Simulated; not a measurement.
# LaC2 (I4/mmm): relaxation of cell and atoms with PBEsol

Aim: the relaxation of cell and atoms of LaC2 with PBEsol.

Program: an electronic-structure code. These are calculated values, not measurements. Logs are shortened: lines on timing, memory, paths and dates and some standing lists are left out, and cuts for length are marked.

## Step 1: Starting point

Symmetry: I4/mmm, No. 139, tetragonal system. Conventional cell: a = 3.934 Å, b = 3.934 Å, c = 6.572 Å, α = 90.00°, β = 90.00°, γ = 90.00°. La (site symmetry 4/mmm) has 10 C at 2.65 to 2.85 Å as nearest neighbours. C (site symmetry 4mm) is surrounded by 1 C at 1.27 Å.

## Step 2: Relaxation of cell and atoms, PBEsol

Input file input.yaml:

```yaml
crystal:
  lattice:
    - [-1.967, 1.967, 3.286]
    - [1.967, -1.967, 3.286]
    - [1.967, 1.967, -3.286]
  atoms:
    - { symbol: La, position: [0.0, 0.0, 0.0] }
    - { symbol: C, position: [0.597, 0.597, 0.0] }
    - { symbol: C, position: [0.403, 0.403, 0.0] }
hamiltonian:
  xc: pbesol
  pseudopotentials: { kind: paw, source: dft }
kpoints:
  mp_grid: { grid: [10, 10, 10] }
scf:
  occupations: { method: fermi_dirac, width: 0.05 }
output:
  forces: true
  stress: true
  eigenvalues: true
relax:
  f_tol: 0.01
  max_steps: 40
  cell: { stress_tol: 0.05 }
```

Potentials or basis: built-in PAW earlier set.

The run is started by

```
dft run input.yaml --threads 2 --pin off --max-ram 5632MiB --backend cpu --events-out ev --progress --plain --runs-dir out
```

Standard output:

```text
Warning: RAYON_NUM_THREADS=2 ignored (pool sized by the plan → 2); use --threads N
Engine: dft, aarch64-unknown-linux-gnu
Pseudopotentials: kind: paw
Pseudopotential: La, paw, valence charge 11, recommended cutoff 600 eV (normal), La.paw
Pseudopotential: C, paw, valence charge 4, recommended cutoff 820 eV (normal), C.paw
Functional definition: PBEsol
  exchange = pbesol_x
  correlation = pbesol_c
Crystal: 3 atoms, lattice volume = 50.855 Å³
Basis set: ecut = 820 eV, 2687 PW (Γ), exchange–correlation on 90×90×90 points (8 copies of the dense FFT grid, shifted against one another)
Bands: 14, of which v1, the nominal top of the filled ones, is band 10 counted from 1 (9 counted from 0)
Symmetry: 16 space group operations
Space group: I4/mmm (ITA 139), of the structure as read, at distance tolerance 3.7e-5 Å
k-points: 102 of 1000
Non-local potential: La, projectors of the file, l = 0: 3, l = 1: 3, l = 2: 2, l = 3: 3
Non-local potential: C, projectors of the file, l = 0: 2, l = 1: 2
PAW form: soft (Blöchl's): semilocal exchange-correlation on the pseudo side does not see the compensation charge
PAW frozen core: La, regenerated for the run's functional, and the local potential with it (the file was generated under x = pbe(κ = 0.804, μ = 0.2195149727645171), c = pbe(β = 0.06672455060314922))
PAW frozen core: C, regenerated for the run's functional, and the local potential with it (the file was generated under x = pbe(κ = 0.804, μ = 0.2195149727645171), c = pbe(β = 0.06672455060314922))
PAW one-centre angular grid: La, 590 points (default); XC on 64 Gauss nodes
PAW one-centre angular grid: C, 110 points (default); XC on 64 Gauss nodes
Initial density: superposition of atomic densities (chi_scale 0.1, normalization cell, long waves kept (reshape's long-wave potential 0.00 eV rms))
Initial wavefunctions: pseudopotential atomic-orbital guess
Functional: x = pbesol(κ = 0.804, μ = 0.12345679012345678), c = pbesol(β = 0.046)
SCF iter   1: F=—  HF=-6682.792115 eV  |F-HF|=—  |Δ(HF+E_count)|=         —  Δρ=7.28e-2  dr2=2.44e0  ethr=3.10e-3  ⟨swp⟩=5.4  Hψ=8086  notcnv=0
preconditioner: auto → Kerker (q_TF=auto, 2.315 Å⁻¹)  [metal: Δε(μ)=0.018 eV  Ē_g=11.384 eV  σ=0.050 eV  W_gap=0.09  n_scr=14 (ndim 8)  ℏωp=21.5 eV  f_vac=0.000  D(μ)=1.27/eV (n_scr^D=10)]
SCF iter   2: F=—  HF=-6682.113555 eV  |F-HF|=—  |Δ(HF+E_count)|=   6.79e-1  Δρ=3.65e-2  dr2=5.50e-1  ethr=3.10e-3  ⟨swp⟩=2.8  Hψ=3411  notcnv=0
SCF iter   3: F=—  HF=-6681.924944 eV  |F-HF|=—  |Δ(HF+E_count)|=   1.89e-1  Δρ=6.44e-3  dr2=2.31e-2  ethr=2.89e-3  ⟨swp⟩=2.9  Hψ=2618  notcnv=0
SCF iter   4: F=—  HF=-6681.922026 eV  |F-HF|=—  |Δ(HF+E_count)|=   2.92e-3  Δρ=1.66e-3  dr2=1.87e-3  ethr=1.22e-4  ⟨swp⟩=3.1  Hψ=3448  notcnv=0  defer=1
SCF iter   5: F=—  HF=-6681.922173 eV  |F-HF|=—  |Δ(HF+E_count)|=   1.47e-4  Δρ=4.38e-4  dr2=8.80e-5  ethr=9.82e-6  ⟨swp⟩=2.6  Hψ=2465  notcnv=0
SCF iter   6: F=—  HF=-6681.922247 eV  |F-HF|=—  |Δ(HF+E_count)|=   7.41e-5  Δρ=8.82e-5  dr2=4.15e-6  ethr=4.63e-7  ⟨swp⟩=2.4  Hψ=2140  notcnv=0
SCF iter   7: F=—  HF=-6681.922249 eV  |F-HF|=—  |Δ(HF+E_count)|=   1.55e-6  Δρ=1.77e-5  dr2=1.48e-7  ethr=2.18e-8  ⟨swp⟩=3.1  Hψ=2694  notcnv=0
SCF iter   8: F=-6681.922249 eV  HF=-6681.922249 eV  |F-HF|=3.37e-10  |Δ(HF+E_count)|=   2.52e-8  Δρ=2.75e-6  dr2=4.71e-9  ethr=5.26e-10  ⟨swp⟩=8.2  Hψ=8229  notcnv=0
SCF 1 converged in 8 iterations: F = -6681.922249 eV  dr2 = 4.71e-9
relax step   1: F+E_penalty+E_count = -6681.92224880 eV  Δ(F+E_penalty+E_count) = +0.000e0 eV  max|allowed force component| = 1.305e0 eV/Å  Δτ_max = 0.0000 Å  P = -1.046 GPa  Ω = 50.855 Å³  (8 SCF iters, dr2 threshold 1.00e-7 eV, accepted)
Crystal: 3 atoms, lattice volume = 45.983 Å³
Basis set: ecut = 820 eV, 2447 PW (Γ), exchange–correlation on 90×90×90 points (8 copies of the dense FFT grid, shifted against one another)
Initial density: handed on by an earlier stage of this run
Initial wavefunctions: those handed on with the density
iter 1 solved again at ethr=1.26e-4 eV; its pass at ethr=3.10e-3 eV (dr2=2.40e-2 eV) is discarded
SCF iter   1: F=—  HF=-6681.864483 eV  |F-HF|=—  |Δ(HF+E_count)|=         —  Δρ=7.29e-3  dr2=2.37e-2  ethr=1.26e-4  ⟨swp⟩=1.6  Hψ=14536  notcnv=0
preconditioner: auto → Kerker (q_TF=auto, 2.355 Å⁻¹)  [metal: Δε(μ)=0.032 eV  Ē_g=11.548 eV  σ=0.050 eV  W_gap=0.16  n_scr=14 (ndim 8)  ℏωp=22.6 eV  f_vac=0.000  D(μ)=1.13/eV (n_scr^D=10)]
SCF iter   2: F=—  HF=-6681.859109 eV  |F-HF|=—  |Δ(HF+E_count)|=   5.37e-3  Δρ=3.72e-3  dr2=6.02e-3  ethr=1.25e-4  ⟨swp⟩=2.5  Hψ=2056  notcnv=0
SCF iter   3: F=—  HF=-6681.857594 eV  |F-HF|=—  |Δ(HF+E_count)|=   1.51e-3  Δρ=8.35e-4  dr2=4.04e-4  ethr=3.17e-5  ⟨swp⟩=2.5  Hψ=2317  notcnv=0
[... 29 lines left out ...]
Crystal: 3 atoms, lattice volume = 49.461 Å³
iter 1 solved again at ethr=1.55e-8 eV; its pass at ethr=3.10e-3 eV (dr2=2.95e-6 eV) is discarded
SCF iter   1: F=—  HF=-6681.946797 eV  |F-HF|=—  |Δ(HF+E_count)|=         —  Δρ=7.19e-5  dr2=3.32e-6  ethr=1.55e-8  ⟨swp⟩=2.4  Hψ=13647  notcnv=0
preconditioner: auto → Kerker (q_TF=auto, 2.326 Å⁻¹)  [metal: Δε(μ)=0.013 eV  Ē_g=11.356 eV  σ=0.050 eV  W_gap=0.07  n_scr=14 (ndim 8)  ℏωp=21.8 eV  f_vac=0.000  D(μ)=1.23/eV (n_scr^D=10)]
SCF iter   2: F=—  HF=-6681.946796 eV  |F-HF|=—  |Δ(HF+E_count)|=   9.16e-7  Δρ=3.27e-5  dr2=6.93e-7  ethr=1.55e-8  ⟨swp⟩=2.0  Hψ=1834  notcnv=0
SCF iter   3: F=—  HF=-6681.946796 eV  |F-HF|=—  |Δ(HF+E_count)|=   2.42e-7  Δρ=8.40e-6  dr2=5.85e-8  ethr=3.65e-9  ⟨swp⟩=2.1  Hψ=1885  notcnv=0
SCF iter   4: F=-6681.946796 eV  HF=-6681.946796 eV  |F-HF|=9.40e-10  |Δ(HF+E_count)|=   1.87e-8  Δρ=2.39e-6  dr2=3.92e-9  ethr=4.71e-11  ⟨swp⟩=6.9  Hψ=7275  notcnv=0
SCF 5 converged in 4 iterations: F = -6681.946796 eV  dr2 = 3.92e-9
relax step   5: F+E_penalty+E_count = -6681.94679555 eV  Δ(F+E_penalty+E_count) = -9.159e-7 eV  max|allowed force component| = 5.843e-4 eV/Å  Δτ_max = 0.0002 Å  P = +0.003 GPa  Ω = 49.461 Å³  energy of the carried Pulay correction = +1.589e-5 eV  (4 SCF iters, dr2 threshold 8.95e-9 eV, accepted)
Basis set: ecut = 820 eV, 2639 PW (Γ), exchange–correlation on 80×80×80 points (8 copies of the dense FFT grid, shifted against one another)
Initial wavefunctions: pseudopotential atomic-orbital guess (no wavefunctions were taken with the density)
iter 1 solved again at ethr=9.16e-8 eV; its pass at ethr=3.10e-3 eV (dr2=1.74e-5 eV) is discarded
SCF iter   1: F=—  HF=-6681.946781 eV  |F-HF|=—  |Δ(HF+E_count)|=         —  Δρ=7.24e-6  dr2=5.42e-9  ethr=9.16e-8  ⟨swp⟩=4.4  Hψ=13831  notcnv=0
eigensolver tolerance schedule: the retry pair's looser diagonalisation over-reported the residual by 3207.65 of it (diagonalisation noise at 0.10 of the residual, at the tolerance the schedule requests for it); recorded, not acted on — ethr = c·dr2/N_el stays at c = 1.0e-1
SCF iter   2: F=—  HF=-6681.946779 eV  |F-HF|=—  |Δ(HF+E_count)|=   2.41e-6  Δρ=3.93e-6  dr2=2.31e-9  ethr=2.85e-11  ⟨swp⟩=3.2  Hψ=3040  notcnv=0
SCF iter   3: F=—  HF=-6681.946779 eV  |F-HF|=—  |Δ(HF+E_count)|=   2.79e-9  Δρ=7.93e-7  dr2=3.98e-10  ethr=1.22e-11  ⟨swp⟩=2.4  Hψ=2147  notcnv=0
SCF iter   4: F=—  HF=-6681.946779 eV  |F-HF|=—  |Δ(HF+E_count)|=  8.19e-11  Δρ=5.73e-7  dr2=7.61e-11  ethr=2.10e-12  ⟨swp⟩=2.5  Hψ=2001  notcnv=0
SCF iter   5: F=-6681.946779 eV  HF=-6681.946779 eV  |F-HF|=9.09e-13  |Δ(HF+E_count)|=  1.91e-11  Δρ=1.75e-7  dr2=9.34e-12  ethr=1.00e-12  ⟨swp⟩=7.7  Hψ=7713  notcnv=0
SCF 6 converged in 5 iterations: F = -6681.946779 eV  dr2 = 9.34e-12
relax step   6: F+E_penalty+E_count = -6681.94677854 eV  Δ(F+E_penalty+E_count) = +1.701e-5 eV  max|allowed force component| = 5.182e-4 eV/Å  Δτ_max = 0.0000 Å  P = +0.004 GPa  Ω = 49.461 Å³  stress off target by 3.91e-2 GPa  SCF on the basis re-selected at this cell (its energy is not comparable with the rows above)  (5 SCF iters)
basis re-selected at this cell: Δ(F+E_penalty+E_count) = +1.701e-5 eV, ΔP = +0.001 GPa vs the last step (what re-selecting the basis moved, of the pressure what is left beyond the Pulay correction that the steps carried, after the strain that the cell walked since its last selection, with what the two solves' SCF thresholds leave and, on support functions, any second-order correction that the steps lacked; it is no measure of the basis error at this ecutwfc). The dense FFT grid was sized anew with the basis: this SCF ran on 40×40×40 points, the steps before it on 45×45×45, so part of this shift can come from that change (see relax.cell in the input reference). This SCF's stress stands 3.91e-2 GPa from its target on what of the cell is left free (relax.cell.stress_tol is 5.00e-2 GPa) and its largest allowed force component is 5.18e-4 eV/Å (relax.f_tol is 1.00e-2 eV/Å): within both
SCF converged after 5 iterations
Free energy (F): -6681.946779 eV
Harris-Foulkes:  -6681.946779 eV  (|F-HF|=9.09e-13)
Internal energy: -6681.937139 eV  (E = F + TS)
E sigma→0 (E₀):  -6681.941959 eV
Entropy (-TS):   -0.009639 eV (-3.213 meV/atom)
Fermi energy:    10.669638 eV
--- Per-component energies (eV) ---
  E_band       = -20.858619
  E_kinetic    = 439.557710
  E_local      = -627.254946  (includes V_loc(G=0)·N_el)
  E_nonlocal   = 208.882924
  E_hartree    = 144.646551
  E_xc         = -246.031131
  E_vxc        = -281.275821  (∫ρ·V_xc dr)
  E_paw        = -5527.132060  (= ΣΔE_a)
  E_vpaw       = -50.061622  (= ΣTr[D̂ρ^β])
  E_aug_tail   = -0.000005  (compensation charges beyond the density's cutoff)
  E_ewald      = -1074.810669
  E_core_change = 0.204486  (= ΣΔE_core)
  E_smearing   = -0.009639  (= −TS)
  E_closure    = 0.000000  (closes the sum)
  Σ components = -6681.946779   (vs F -6681.946779, Δ=0.00e0)
--- Forces (eV/Å), atoms counted from 1 ---
  atom   1  La    -0.00000000     0.00000000     0.00000000
  atom   2  C      0.00000000    -0.00000000    -0.00051819
  atom   3  C      0.00000000     0.00000000     0.00051819
  max |Σ_I F_I| component: 4.16e-17 eV/Å
--- Stress (GPa, compression-positive) ---
       -0.014286       0.000000       0.000000
        0.000000      -0.014286       0.000000
        0.000000      -0.000000       0.039149
  P = ⅓ Tr σ = 0.0035 GPa (0.035 kbar)
--- Band table (eV; the first three rows and the last of 102) ---
  k-point 0: bands = ["-21.5992", "-5.1066", "-5.1066", "-4.9782", "-4.0156", "5.8126", "5.8671", "7.5590", "7.5590", "10.5790", "10.5790", "11.2348", "12.7209", "13.3936"]
  k-point 1: bands = ["-21.5856", "-5.4910", "-5.1589", "-5.0008", "-3.5708", "5.7263", "5.8912", "7.0427", "7.5142", "10.2246", "11.0043", "11.6192", "12.9049", "13.3572"]
  k-point 2: bands = ["-21.5503", "-5.9375", "-5.2933", "-5.0609", "-3.1004", "5.5983", "5.8056", "6.6357", "7.4807", "9.5402", "11.9733", "12.4243", "13.1667", "13.2042"]
  k-point 101: bands = ["-21.5282", "-5.7950", "-5.2838", "-5.2838", "-3.9324", "5.3856", "7.3883", "7.3883", "8.0842", "9.9486", "13.1554", "13.1902", "13.2167", "13.2167"]
--- Relaxed structure (5 steps of the walk, 4 accepted, 1 SCFs on fresh bases) ---
  F+E_penalty+E_count = -6681.94677854 eV   max|allowed force component| = 5.182e-4 eV/Å   (the final SCF, on the basis selected at the relaxed cell)
  cell:  # Å, volume = 49.4609 Å³
    - [-1.9456496303806001, 1.9456496303806001, 3.2664245288201457]
    - [1.9456496303806001, -1.9456496303806001, 3.2664245288201457]
    - [1.9456496303806001, 1.9456496303806001, -3.2664245288201457]
  atoms:
    - { symbol: La, position: [-3.739386677267919e-19, -3.739386677267919e-19, 1.1601557531247252e-35] }
    - { symbol: C, position: [0.599060984026405, 0.599060984026405, 1.7751306534325736e-34] }
    - { symbol: C, position: [0.400939015973595, 0.400939015973595, 1.1816424668374124e-34] }
```

Run time: 37 s. Hardware: 2 threads of Arm Neoverse V2, shared host; peak memory 0.54 GiB.

Results:

| Quantity | Value |
| --- | --- |
| Free energy | -6681.9468 eV |
| Relaxed volume | 16.49 Å³/atom |
| Relaxed cell | a = 4.271 Å, b = 4.271 Å, c = 4.271 Å, α = 125.80°, β = 125.80°, γ = 80.22° |
| Space group after relaxing (to 0.05 Å) | I4/mmm (No. 139) |
| Energy gained by relaxing | 8.2 meV/atom |
| Ionic steps | 5 |
| Pressure after relaxing | 0.0 GPa |
| Band gap on the k mesh | none (metal or under the smearing width) |

Step by step:
```csv
step,energy change (eV),largest force (eV/Å),volume (Å³)
1,0.0000,1.3048,50.86
2,-0.0243,0.1513,49.58
3,-0.0245,0.0120,49.45
4,-0.0245,0.0006,49.46
5,-0.0245,0.0005,49.46
```

Final structure:
```yaml
crystal:
  lattice:
    - [-1.94565, 1.94565, 3.26642]
    - [1.94565, -1.94565, 3.26642]
    - [1.94565, 1.94565, -3.26642]
  atoms:
    - { symbol: La, position: [0.00000, 0.00000, 0.00000] }
    - { symbol: C, position: [0.59906, 0.59906, 0.00000] }
    - { symbol: C, position: [0.40094, 0.40094, 0.00000] }
```

Caveat: the plane-wave basis is chosen anew once the cell has moved, so the energies of steps on either side of that aren't comparable; the PAW data sets come from PBE, with cores solved anew for the run's functional, which leaves a small shift of forces and pressure. Spin-orbit coupling is left out, which matters for the levels of La.
